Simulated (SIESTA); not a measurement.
Crystal: BiSe2.

```xyz
12
Lattice="8.3974 -2.0962 0.0000 8.3974 2.0962 0.0000 -7.4587 0.0000 9.8863" Properties=species:S:1:pos:R:3 pbc="T T T"
Bi    7.2917    0.0000    4.0029
Bi    2.0445    0.0000    5.8835
Bi   -1.6941    0.0000    9.0175
Bi   11.0302    0.0000    0.8688
Se    8.4223    0.0000    6.4722
Se    0.9138    0.0000    3.4141
Se    4.5698    0.0000    1.5727
Se    4.7663    0.0000    8.3136
Se   -2.6477    0.0000    5.4146
Se   11.9839    0.0000    4.4717
Se   15.7566    0.0000    0.5751
Se   -6.4204    0.0000    9.3112
```

The cell comes from a database or a generator and needn't be the stable form of this composition.

| Item | Value |
| --- | --- |
| Program | SIESTA 5.4.2 |
| Task | single point |
| Functional | PBEsol |
| Potentials or basis | PseudoDojo 0.4 standard (PBEsol files) |
| Basis | DZP (energy shift 0.003 Ry; two zetas on semicore shells) |
| Grid cutoff | 500 Ry |
| Energy shift | 0.003 Ry |
| k mesh | 7 × 7 × 3 |
| Occupations | fermi-dirac, width 0.05 eV |
| Spin | no spin polarisation |

On this cell: pressure 0.9 GPa; largest force 1.192 eV/Å; band gap on the k mesh 0.76 eV, indirect (least direct gap 0.85 eV).

The same run follows on a disturbed copy (atoms moved at random, drawn with an rms of 0.05 Å):

```xyz
12
Lattice="8.3974 -2.0962 0.0000 8.3974 2.0962 0.0000 -7.4587 0.0000 9.8863" Properties=species:S:1:pos:R:3 pbc="T T T"
Bi    7.2847   -0.0227    3.9936
Bi    2.0467   -0.0234    5.8437
Bi   -1.7403   -0.0091    9.0029
Bi   11.0177   -0.0394    0.8815
Se    8.4591   -0.0015    6.4651
Se    0.9112    0.0493    3.4289
Se    4.5975   -0.0560    1.5612
Se    4.8010   -0.0270    8.2997
Se   -2.6530   -0.0382    5.3893
Se   11.9440    0.0004    4.4372
Se   15.6982   -0.0261    0.5471
Se   -6.4517    0.0021    9.2928
```

Task: What does the disturbed cell give?

Result: The energy moves by +3.0 meV/atom; pressure 1.0 GPa; largest force 0.995 eV/Å; band gap on the k mesh 0.77 eV, indirect (least direct gap 0.80 eV).

Forces on the atoms (eV/Å):
```
Bi  -0.227  0.049 -0.428
Bi   0.328  0.068  0.925
Bi   0.686 -0.077 -0.654
Bi  -0.236  0.026  0.219
Se  -0.198  0.020  0.454
Se  -0.106 -0.236 -0.961
Se  -0.190  0.117  0.638
Se  -0.520  0.023 -0.340
Se   0.664  0.146  0.554
Se  -0.495 -0.056 -0.647
Se  -0.532  0.030  0.680
Se   0.822 -0.110 -0.436
```

Stress tensor (GPa, compression positive):
```
 1.65 -0.15 -0.15
-0.15  0.45  0.37
-0.15  0.37  1.00
```

Caveats: spin-orbit coupling is left out, which as a rule narrows the gap of such compounds by several tenths of an eV; an odd mesh through Γ misses points on the zone boundary, where band edges often lie; the basis of atomic orbitals isn't converged, which shifts pressures, moduli and gaps; forces of over 1 eV/Å show positions far from the minimum, so gaps and moduli don't describe the material at rest (some runs).

Run times: of two timed runs behind this (PBEsol single point; inputs of 12 atoms), the shorter took 3.5 min of wall time and the longer 3.6 min, on one thread of Intel Xeon 6975P-C (Granite Rapids). Launch command: `siesta < BiSe2.fdf > BiSe2.out 2>&1`. The hosts were shared with other jobs.
